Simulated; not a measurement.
# A bilayer of two MgCl₂ sheets: a line through a two-coordinate scan, part 2 of 3

How does the energy of a bilayer of two MgCl₂ sheets (6 atoms in the cell) vary with slide of the upper layer along the long diagonal of the hexagonal surface cell, from Cl4 above Cl3, at distance between the facing planes of atoms = 2.81 Å?

DFT PBE+D3(BJ), scalar-relativistic, plane waves, PAW.

**6. Grid point (1.40 Å, 2.81 Å)**

input.yaml reads:

```yaml
crystal:
  lattice:
    - [3.6250037748, 0.0, 0.0]
    - [-1.8125018874, 3.1393453578, 0.0]
    - [0.0, 0.0, 23.0297304978]
  atoms:
    - { symbol: Cl, position: [0.6666666667, 0.3333333333, 0.1953995945] }
    - { symbol: Mg, position: [0.0, 0.0, 0.2554277665] }
    - { symbol: Cl, position: [0.3333333333, 0.6666666667, 0.3154559386] }
    - { symbol: Cl, position: [0.5555555556, 0.4444444444, 0.4374721298] }
    - { symbol: Mg, position: [-0.1111111111, 0.1111111111, 0.4975003018] }
    - { symbol: Cl, position: [0.2222222222, 0.7777777778, 0.5575284739] }
basis:
  ecutwfc: 420
kpoints:
  mp_grid: { grid: [9, 9, 1] }
hamiltonian:
  xc: pbe
  dispersion: d3bj
scf:
  occupations: { method: gaussian, width: 0.05 }
output:
  forces: true
  eigenvalues: true
efield:
  axis: 3
  dipole_correction: true
  ramp_width: 0.04
```

The run is started by

```
$ dft run input.yaml --threads 1 --pin off --max-ram 3072MiB --backend cpu --events-out ev --progress --plain --runs-dir out
```

Standard output, cut to the lines that bear on the results:

```text
[...]
SCF converged after 6 iterations
Free energy (F): -8177.883934 eV
[...]
E sigma→0 (E₀):  -8177.883934 eV
Fermi energy:    0.048979 eV
Dipole field:    D = -0.000001 V/Å  (p = -0.000001 e·Å, saw-weighted, corrected)
Work function:   Φ+ = 5.1332 eV   Φ− = 5.1332 eV
Levels:          The Fermi level and band energies are counted from a zero that moves with the ramp; work functions are not
[...]
--- Forces (eV/Å), atoms counted from 1 ---
  atom   1  Cl    -0.00205718     0.00118771     0.00938224
  atom   2  Mg     0.00626297    -0.00361593     0.00551485
  atom   3  Cl    -0.14350402     0.08285209    -0.32567594
  atom   4  Cl     0.14350386    -0.08285199     0.32567529
  atom   5  Mg    -0.00626310     0.00361600    -0.00551607
  atom   6  Cl     0.00205746    -0.00118788    -0.00937961
[...]
--- Band table (eV; the first three rows and the last of 25) ---
[...]
```

Run time: 18 s. Hardware: 1 thread of Arm Neoverse V1, shared host; peak memory 0.45 GiB.

This gives gap on the mesh 5.68 eV; ionisation potential 7.98 eV; electron affinity 2.29 eV.

On the map this point reads −5.4 meV/Å².

**7. Grid point (2.09 Å, 2.81 Å)**

Changes to input.yaml since step 6:

```diff
@@ -9,5 +9,5 @@
     - { symbol: Cl, position: [0.3333333333, 0.6666666667, 0.3154559386] }
-    - { symbol: Cl, position: [0.5555555556, 0.4444444444, 0.4374721298] }
-    - { symbol: Mg, position: [-0.1111111111, 0.1111111111, 0.4975003018] }
-    - { symbol: Cl, position: [0.2222222222, 0.7777777778, 0.5575284739] }
+    - { symbol: Cl, position: [0.6666666667, 0.3333333333, 0.4374721298] }
+    - { symbol: Mg, position: [0.0, 0.0, 0.4975003018] }
+    - { symbol: Cl, position: [0.3333333333, 0.6666666667, 0.5575284739] }
 basis:
```

The run is started by

```
$ dft run input.yaml --threads 1 --pin off --max-ram 3072MiB --backend cpu --events-out ev --progress --plain --runs-dir out
```

Standard output, cut to the lines that bear on the results:

```text
Warning: RAYON_NUM_THREADS=1 ignored (pool sized by the plan → 1); use --threads N
[...]
[... 4 set-up lines as earlier in the session ...]
[...]
Crystal: 6 atoms, lattice volume = 262.082 Å³
[...]
--- Forces (eV/Å), atoms counted from 1 ---
  atom   1  Cl    -0.00000000    -0.00000000     0.00980021
  atom   2  Mg     0.00000000     0.00000000     0.02029391
  atom   3  Cl     0.00000000     0.00000000    -0.17366640
  atom   4  Cl    -0.00000000    -0.00000000     0.17364454
  atom   5  Mg    -0.00000000    -0.00000000    -0.02026284
  atom   6  Cl     0.00000000     0.00000000    -0.00981744
[...]
--- Band table (eV; the first three rows and the last of 12) ---
[...]
```

Wall time 9 s (1 thread of Arm Neoverse V1, shared host); peak memory 0.39 GiB.

From the log: gap on the mesh 5.79 eV; ionisation potential 8.07 eV; electron affinity 2.28 eV.

That is −10.0 meV/Å² from the zero.

**8. Variant: mp_grid.grid [14, 14, 1]**

Changes to input.yaml since step 7:

```diff
@@ -15,3 +15,3 @@
 kpoints:
-  mp_grid: { grid: [9, 9, 1] }
+  mp_grid: { grid: [14, 14, 1] }
 hamiltonian:
```

The run is started by

```
$ dft run input.yaml --threads 1 --pin off --max-ram 3072MiB --backend cpu --events-out ev --progress --plain --runs-dir out
```

Standard output, cut to the lines that bear on the results:

```text
Warning: RAYON_NUM_THREADS=1 ignored (pool sized by the plan → 1); use --threads N
[...]
[... 4 set-up lines as earlier in the session ...]
[...]
Crystal: 6 atoms, lattice volume = 262.082 Å³
[...]
--- Forces (eV/Å), atoms counted from 1 ---
  atom   1  Cl    -0.00000000    -0.00000000     0.00979967
  atom   2  Mg     0.00000000     0.00000000     0.02029989
  atom   3  Cl     0.00000000     0.00000000    -0.17366684
  atom   4  Cl    -0.00000000    -0.00000000     0.17365524
  atom   5  Mg    -0.00000000    -0.00000000    -0.02028462
  atom   6  Cl     0.00000000     0.00000000    -0.00980730
[...]
--- Band table (eV; the first three rows and the last of 24) ---
[...]
```

Wall time 17 s (1 thread of Arm Neoverse V1, shared host); peak memory 0.45 GiB.

| run | ending | energy change | gap (eV) | force (eV/Å) | cycles | time |
| --- | --- | --- | --- | --- | --- | --- |
| step 7 | converged | 0 | 5.79 | 0.17 | 6 | 9 s |
| variant | converged | 0.0 meV/atom | 5.79 | 0.17 | 6 | 17 s |

Changing the k-point mesh hardly moves the energy: 0.0 meV/atom. Cost: 17 s against 9 s.

**9. The run at (2.79 Å, 2.81 Å)**

Changes to input.yaml since step 7:

```diff
@@ -9,5 +9,5 @@
     - { symbol: Cl, position: [0.3333333333, 0.6666666667, 0.3154559386] }
-    - { symbol: Cl, position: [0.6666666667, 0.3333333333, 0.4374721298] }
-    - { symbol: Mg, position: [0.0, 0.0, 0.4975003018] }
-    - { symbol: Cl, position: [0.3333333333, 0.6666666667, 0.5575284739] }
+    - { symbol: Cl, position: [0.7777777778, 0.2222222222, 0.4374721298] }
+    - { symbol: Mg, position: [0.1111111111, -0.1111111111, 0.4975003018] }
+    - { symbol: Cl, position: [0.4444444444, 0.5555555556, 0.5575284739] }
 basis:
@@ -24,2 +24,6 @@
   eigenvalues: true
+  write_density: true
+  write_potential: true
+  elf: true
+  volumetric_format: npy
 efield:
```

The run is started by

```
$ dft run input.yaml --threads 1 --pin off --max-ram 3072MiB --backend cpu --events-out ev --progress --plain --runs-dir out
```

Standard output:

```text
Warning: RAYON_NUM_THREADS=1 ignored (pool sized by the plan → 1); use --threads N
[... 9 set-up lines as earlier in the session ...]
Crystal: 6 atoms, lattice volume = 262.082 Å³
Basis set: ecut = 420 eV, 5033 PW (Γ), exchange–correlation on 50×50×320 points (8 copies of the dense FFT grid, shifted against one another)
Bands: 30, of which v1, the nominal top of the filled ones, is band 24 counted from 1 (23 counted from 0)
[... 1 set-up line as earlier in the session ...]
k-points: 25 of 81 (time reversal used)
[... 8 set-up lines as earlier in the session ...]
SCF iter   1: F=—  HF=-8177.914020 eV  |F-HF|=—  |Δ(HF+E_count)|=         —  Δρ=4.89e-4  dr2=2.36e-3  ethr=1.77e-3  p=0.000 e·Å  D=8.31e-8 V/Å  ΔV_dip=-0.00 eV  dr2_dipole=4.01e-9  V_vac-E_F(+/−)=5.11/5.11 eV  ⟨swp⟩=11.7  Hψ=4639  notcnv=0
efield: sawtooth ramp at fractional position 0.8565 (placed from the atoms, in the widest stretch of the axis that holds none; the zero of the levels goes with the place), width 0.0400; the density the first Hamiltonian is built on has a dipole p = 0.000 e·Å; the dipole correction subtracts the counter field D = 8.31e-8 V/Å, which shifts the + side's vacuum level by -0.00 eV against the − side's; the planar-averaged density in the ramp window peaks in size at 3.9e-6 e/Å³
preconditioner: auto → Resta (q_TF=auto, 2.056 Å⁻¹)  ε∞=2.1  [insulator: Δε(μ)=5.753 eV  Ē_g=12.434 eV  σ=0.050 eV  W_gap=1.00  n_scr=32 (ndim 8)  ℏωp=13.0 eV  f_vac=0.508  D(μ)=0.00/eV (n_scr^D=0)  ε∞_Penn≈2.1  vacuum switching on, ρ_ref=1.1e-2 e/Å³]
SCF iter   2: F=—  HF=-8177.915947 eV  |F-HF|=—  |Δ(HF+E_count)|=   1.93e-3  Δρ=3.52e-4  dr2=5.07e-4  ethr=4.92e-6  p=0.000 e·Å  D=1.99e-5 V/Å  ΔV_dip=-0.00 eV  dr2_dipole=5.33e-9  V_vac-E_F(+/−)=5.16/5.16 eV  ⟨swp⟩=2.9  Hψ=1556  notcnv=0  defer=30
SCF iter   3: F=—  HF=-8177.915838 eV  |F-HF|=—  |Δ(HF+E_count)|=   1.09e-4  Δρ=1.56e-4  dr2=7.12e-5  ethr=1.06e-6  p=0.000 e·Å  D=2.32e-6 V/Å  ΔV_dip=-0.00 eV  dr2_dipole=4.99e-11  V_vac-E_F(+/−)=5.16/5.16 eV  ⟨swp⟩=2.0  Hψ=983  notcnv=0  defer=30
SCF iter   4: F=—  HF=-8177.915911 eV  |F-HF|=—  |Δ(HF+E_count)|=   7.26e-5  Δρ=3.84e-5  dr2=5.57e-6  ethr=1.48e-7  p=0.000 e·Å  D=1.06e-6 V/Å  ΔV_dip=-0.00 eV  dr2_dipole=1.78e-11  V_vac-E_F(+/−)=5.16/5.16 eV  ⟨swp⟩=2.0  Hψ=1094  notcnv=0  defer=30
SCF iter   5: F=—  HF=-8177.915912 eV  |F-HF|=—  |Δ(HF+E_count)|=   1.10e-6  Δρ=6.11e-6  dr2=1.40e-7  ethr=1.16e-8  p=-0.000 e·Å  D=-4.62e-6 V/Å  ΔV_dip=0.00 eV  dr2_dipole=2.83e-10  V_vac-E_F(+/−)=5.16/5.16 eV  ⟨swp⟩=2.0  Hψ=1039  notcnv=0  defer=31
SCF iter   6: F=-8177.915912 eV  HF=-8177.915912 eV  |F-HF|=4.06e-9  |Δ(HF+E_count)|=   1.84e-8  Δρ=1.95e-6  dr2=9.61e-9  ethr=2.08e-10  p=0.000 e·Å  D=2.34e-6 V/Å  ΔV_dip=-0.00 eV  dr2_dipole=7.58e-11  V_vac-E_F(+/−)=5.16/5.16 eV  ⟨swp⟩=18.5  Hψ=6467  notcnv=0
SCF 1 converged in 6 iterations: F = -8177.915912 eV  dr2 = 9.61e-9
WARN: The input density's exchange-correlation potential varies sharply where the density is thin. Do not read a vacuum level from v_tot or v_xc, or from such a field of the output density. On a cell that repeats whose density bears no net charge and no dipole along the vacuum's axis use v_es (v_loc + v_h of the components); under efield.dipole_correction with no amplitude use v_es + v_field, which holds any external_charges[].barrier, or the levels of the report's work_function block, which leave it out; under a non-zero efield.amplitude the vacuum is tilted and has no level; on a cell that repeats and bears such a dipole with no correction it is tilted too, and efield.dipole_correction with no amplitude gives each side of its ramp a level where efield: is served; in a cell that repeats whose density bears a net charge (total_charge, or a fill off its count) it is curved and has none; of a slab under crystal.periodic whose density bears no net charge use v_es, which has a level on each side, short of where the two are joined; of another it falls or rises all the way out and has none; of a slab beside external_charges read slab_vacuum_level instead, which it has where they leave it neutral. The grid or the basis barely resolves most such structure, and the values can differ between equally converged runs; as a rule a tighter scf.convergence.dr2_threshold does not remove it. Where the density itself ripples (under the LDA too) a higher basis.ecutwfc lessens it. The files hold the spikes' plane waves up to the density's cutoff. Files: v_tot and the like, and their columns of v_z.tsv (output.write_potential); v_xc and the like, and their columns of v_comp_z.tsv (output.write_potential_components); where files of the output density stand in their place, no point of their own thin density is over the threshold below, and this is of outcome.potential() and, of a run that writes arrays (npy), the arrays of these names. Measured: with its Gaussian average of σ = 0.25 Å subtracted twice, the exchange-correlation potential is over 0.1 eV at 1 of the grid points where the equally averaged density (valence and model cores) is under 1e-3 e/Å³, and 0.101 eV at the most among them, at an averaged density of 2.5e-8 e/Å³. See output.write_potential in the manual, Limitations
SCF converged after 6 iterations
Free energy (F): -8177.915912 eV
Harris-Foulkes:  -8177.915912 eV  (|F-HF|=4.06e-9)
Internal energy: -8177.915912 eV  (E = F + TS)
E sigma→0 (E₀):  -8177.915912 eV
Fermi energy:    0.014994 eV
Dipole field:    D = -0.000008 V/Å  (p = -0.000011 e·Å, saw-weighted, corrected)
Work function:   Φ+ = 5.1640 eV   Φ− = 5.1638 eV
Levels:          The Fermi level and band energies are counted from a zero that moves with the ramp; work functions are not
--- Per-component energies (eV) ---
  E_band       = -1053.980394
  E_kinetic    = 800.970351
  E_local      = -25500.190219  (includes V_loc(G=0)·N_el)
  E_nonlocal   = 304.218806
  E_hartree    = 11976.129777
  E_xc         = -489.074732
  E_vxc        = -566.332522  (∫ρ·V_xc dr)
  E_paw        = -3222.754876  (= ΣΔE_a)
  E_vpaw       = -44.909417  (= ΣTr[D̂ρ^β])
  E_aug_tail   = 0.000359  (compensation charges beyond the density's cutoff)
  E_efield     = 0.000000  (sawtooth field / dipole correction)
  E_vefield    = 0.000000  (∫n·V_field dr)
  E_ewald      = 7954.004661
  E_disp       = -1.220038  (pairwise vdW)
  E_smearing   = -0.000000  (= −TS)
  E_closure    = 0.000000  (closes the sum)
  Σ components = -8177.915912   (vs F -8177.915912, Δ=0.00e0)
--- Forces (eV/Å), atoms counted from 1 ---
  atom   1  Cl    -0.00120461     0.00069548     0.00963801
  atom   2  Mg    -0.00386554     0.00223177     0.01473844
  atom   3  Cl     0.03279775    -0.01893579    -0.23196447
  atom   4  Cl    -0.03279755     0.01893567     0.23197864
  atom   5  Mg     0.00386551    -0.00223175    -0.01476382
  atom   6  Cl     0.00120470    -0.00069553    -0.00962016
  max |Σ_I F_I| component: 6.64e-6 eV/Å
--- Band table (eV; the first three rows and the last of 25) ---
  k-point 0: bands = ["-76.3594", "-76.3594", "-43.1157", "-43.1157", "-43.1109", "-43.1109", "-43.1107", "-43.1107", "-16.6420", "-16.4994", "-15.9684", "-15.8068", "-5.9511", "-5.3699", "-3.7283", "-3.5277", "-3.4582", "-3.4263", "-3.3816", "-3.1310", "-3.0925", "-3.0598", "-2.9966", "-2.9239", "2.8945", "3.4278", "4.2499", "4.2780", "4.9461", "5.1519"]
  k-point 1: bands = ["-76.3593", "-76.3593", "-43.1156", "-43.1156", "-43.1115", "-43.1115", "-43.1110", "-43.1110", "-16.5734", "-16.4362", "-15.9323", "-15.7800", "-5.8693", "-5.3651", "-4.0376", "-3.8526", "-3.5634", "-3.5445", "-3.5154", "-3.4219", "-3.2779", "-3.1195", "-3.0912", "-2.8702", "3.3443", "3.7702", "4.6438", "4.7211", "5.1333", "5.2956"]
  k-point 2: bands = ["-76.3593", "-76.3592", "-43.1153", "-43.1153", "-43.1134", "-43.1134", "-43.1115", "-43.1115", "-16.3863", "-16.2664", "-15.8417", "-15.7170", "-5.6777", "-5.4690", "-4.7902", "-4.5838", "-4.1147", "-3.8976", "-3.7772", "-3.7334", "-3.3419", "-3.2424", "-3.1896", "-2.9541", "4.2028", "4.3098", "5.0457", "5.1527", "5.6452", "5.7985"]
  k-point 24: bands = ["-76.3591", "-76.3591", "-43.1171", "-43.1171", "-43.1147", "-43.1146", "-43.1122", "-43.1122", "-15.9801", "-15.8485", "-15.7246", "-15.6207", "-6.1995", "-6.1303", "-5.6632", "-5.5250", "-4.3994", "-4.1803", "-4.0255", "-3.9432", "-3.5979", "-3.5205", "-3.3473", "-3.1910", "3.8688", "4.0275", "4.8547", "4.9833", "5.5566", "5.9112"]
```

It took 20 s on 1 thread of Arm Neoverse V1, shared host; peak memory 0.46 GiB.

Read from this run: gap on the mesh 5.76 eV; ionisation potential 8.04 eV; electron affinity 2.28 eV.

Plane-averaged electrostatic potential energy of an electron across the slab, counted from the valence-band top:

(z (Å), V (eV)): (0.00, 8.04), (0.29, 8.04), (0.86, 8.04), (1.15, 8.04), (1.44, 8.04), (2.02, 8.03), (2.30, 8.02), (2.59, 7.98), (3.17, 7.60), (3.45, 6.87), (3.74, 4.78), (4.32, -2.79), (4.61, -3.91), (4.89, -2.86), (5.47, -2.58), (5.76, -5.59), (6.05, -5.32), (6.62, -1.27), (6.91, -3.12), (7.20, -3.94), (7.77, 1.12), (8.06, 5.10), (8.35, 6.82), (8.92, 7.01), (9.21, 5.71), (9.50, 2.14), (9.79, -1.82), (10.36, -3.47), (10.65, -1.64), (10.94, -1.56), (11.51, -5.91), (11.80, -3.38), (12.09, -1.05), (12.67, -3.83), (12.95, -3.27), (13.24, -0.34), (13.82, 6.57), (14.11, 7.49), (14.39, 7.84), (14.97, 8.01), (15.26, 8.03), (15.55, 8.04), (16.12, 8.04), (16.41, 8.04), (16.70, 8.04), (17.27, 8.04), (17.56, 8.04), (17.85, 8.04), (18.42, 8.04), (18.71, 8.04)

The maps below are laid out on this run's own conventional cell (a, b, c = 6.279, 3.625, 23.030 Å).

Density in a lattice plane of the grid's cell (edges 6.28 and 23.03 Å, at 0.000 of the third edge), which holds Cl and Mg.

Ten even steps from ' ' (0.00 e/Å³) to '@' (28.09 e/Å³):
```
            
            
            
            
            
            
            
            
            
  ==        
            
            
            
            
@@          
            
            
            
            
            
```
Columns run along the first of these edges and rows up along the second, over one cell in 6 and 20 even steps from the bottom left corner. Atoms in the plane (fractional): Cl at (0.67, 0.20), Mg at (0.00, 0.26), Cl at (0.33, 0.32), Cl at (0.78, 0.44), Mg at (0.11, 0.50), Cl at (0.44, 0.56).

ELF in the same plane.

Values, 12 rows by 6 columns:
```
0.00 0.00 0.00 0.00 0.00 0.00
0.00 0.00 0.00 0.00 0.00 0.00
0.00 0.00 0.00 0.00 0.00 0.00
0.00 0.00 0.03 0.05 0.00 0.00
0.02 0.06 0.87 0.89 0.34 0.01
0.21 0.36 0.31 0.45 0.13 0.31
0.42 0.02 0.02 0.03 0.87 0.87
0.02 0.79 0.78 0.77 0.01 0.03
0.21 0.04 0.27 0.10 0.61 0.09
0.01 0.02 0.01 0.72 0.90 0.73
0.00 0.00 0.00 0.01 0.04 0.01
0.00 0.00 0.00 0.00 0.00 0.00
```
Columns run along the first of these edges and rows up along the second, over one cell in 6 and 12 even steps from the bottom left corner. Atoms in the plane (fractional): Cl at (0.67, 0.20), Mg at (0.00, 0.26), Cl at (0.33, 0.32), Cl at (0.78, 0.44), Mg at (0.11, 0.50), Cl at (0.44, 0.56).

Both are smooth fields of the valence electrons: close to the nuclei they are not physical.

The highest ELF values outside the cores: 0.91 in the shell around Cl, 0.8 Å from Cl.

That is −8.3 meV/Å² from the zero.

**10. The run at (3.49 Å, 2.81 Å)**

input.yaml reads:

```yaml
crystal:
  lattice:
    - [3.6250037748, 0.0, 0.0]
    - [-1.8125018874, 3.1393453578, 0.0]
    - [0.0, 0.0, 23.0297304978]
  atoms:
    - { symbol: Cl, position: [0.6666666667, 0.3333333333, 0.1953995945] }
    - { symbol: Mg, position: [0.0, 0.0, 0.2554277665] }
    - { symbol: Cl, position: [0.3333333333, 0.6666666667, 0.3154559386] }
    - { symbol: Cl, position: [0.8888888889, 0.1111111111, 0.4374721298] }
    - { symbol: Mg, position: [0.2222222222, -0.2222222222, 0.4975003018] }
    - { symbol: Cl, position: [0.5555555556, 0.4444444444, 0.5575284739] }
basis:
  ecutwfc: 420
kpoints:
  mp_grid: { grid: [9, 9, 1] }
hamiltonian:
  xc: pbe
  dispersion: d3bj
scf:
  occupations: { method: gaussian, width: 0.05 }
output:
  forces: true
  eigenvalues: true
efield:
  axis: 3
  dipole_correction: true
  ramp_width: 0.04
```

The run is started by

```
$ dft run input.yaml --threads 1 --pin off --max-ram 3072MiB --backend cpu --events-out ev --progress --plain --runs-dir out
```

Standard output, cut to the lines that bear on the results:

```text
[...]
SCF converged after 6 iterations
Free energy (F): -8177.914534 eV
[...]
E sigma→0 (E₀):  -8177.914534 eV
Fermi energy:    0.015572 eV
Dipole field:    D = 0.000001 V/Å  (p = 0.000001 e·Å, saw-weighted, corrected)
Work function:   Φ+ = 5.1630 eV   Φ− = 5.1630 eV
Levels:          The Fermi level and band energies are counted from a zero that moves with the ramp; work functions are not
[...]
--- Forces (eV/Å), atoms counted from 1 ---
  atom   1  Cl    -0.00262048     0.00151293     0.00968286
  atom   2  Mg    -0.00218713     0.00126274     0.01603548
  atom   3  Cl    -0.02004219     0.01157136    -0.24074115
  atom   4  Cl     0.02004188    -0.01157118     0.24073701
  atom   5  Mg     0.00218727    -0.00126282    -0.01603163
  atom   6  Cl     0.00262066    -0.00151304    -0.00968316
[...]
--- Band table (eV; the first three rows and the last of 25) ---
[...]
```

Run time: 18 s. Hardware: 1 thread of Arm Neoverse V1, shared host; peak memory 0.45 GiB.

From the log: gap on the mesh 5.77 eV; ionisation potential 8.05 eV; electron affinity 2.28 eV.

That is −8.1 meV/Å² from the zero.

**11. The run at (4.19 Å, 2.81 Å)**

Changes to input.yaml since step 10:

```diff
@@ -9,5 +9,5 @@
     - { symbol: Cl, position: [0.3333333333, 0.6666666667, 0.3154559386] }
-    - { symbol: Cl, position: [0.8888888889, 0.1111111111, 0.4374721298] }
-    - { symbol: Mg, position: [0.2222222222, -0.2222222222, 0.4975003018] }
-    - { symbol: Cl, position: [0.5555555556, 0.4444444444, 0.5575284739] }
+    - { symbol: Cl, position: [1.0, 0.0, 0.4374721298] }
+    - { symbol: Mg, position: [0.3333333333, -0.3333333333, 0.4975003018] }
+    - { symbol: Cl, position: [0.6666666667, 0.3333333333, 0.5575284739] }
 basis:
```

The run is started by

```
$ dft run input.yaml --threads 1 --pin off --max-ram 3072MiB --backend cpu --events-out ev --progress --plain --runs-dir out
```

Standard output, cut to the lines that bear on the results:

```text
[...]
SCF converged after 6 iterations
Free energy (F): -8177.933732 eV
[...]
E sigma→0 (E₀):  -8177.933732 eV
Fermi energy:    0.002877 eV
Dipole field:    D = 0.000004 V/Å  (p = 0.000006 e·Å, saw-weighted, corrected)
Work function:   Φ+ = 5.1732 eV   Φ− = 5.1733 eV
Levels:          The Fermi level and band energies are counted from a zero that moves with the ramp; work functions are not
[...]
--- Forces (eV/Å), atoms counted from 1 ---
  atom   1  Cl    -0.00000000    -0.00000000     0.00994752
  atom   2  Mg     0.00000000    -0.00000000     0.02302848
  atom   3  Cl     0.00000000     0.00000000    -0.19000916
  atom   4  Cl    -0.00000000    -0.00000000     0.18999764
  atom   5  Mg    -0.00000000     0.00000000    -0.02301453
  atom   6  Cl     0.00000000     0.00000000    -0.00995312
[...]
--- Band table (eV; the first three rows and the last of 12) ---
[...]
```

Wall time 9.1 s (1 thread of Arm Neoverse V1, shared host); peak memory 0.39 GiB.

Read from this run: gap on the mesh 5.81 eV; ionisation potential 8.08 eV; electron affinity 2.27 eV.

On the map this point reads −9.8 meV/Å².

[end of part 2 of 3]
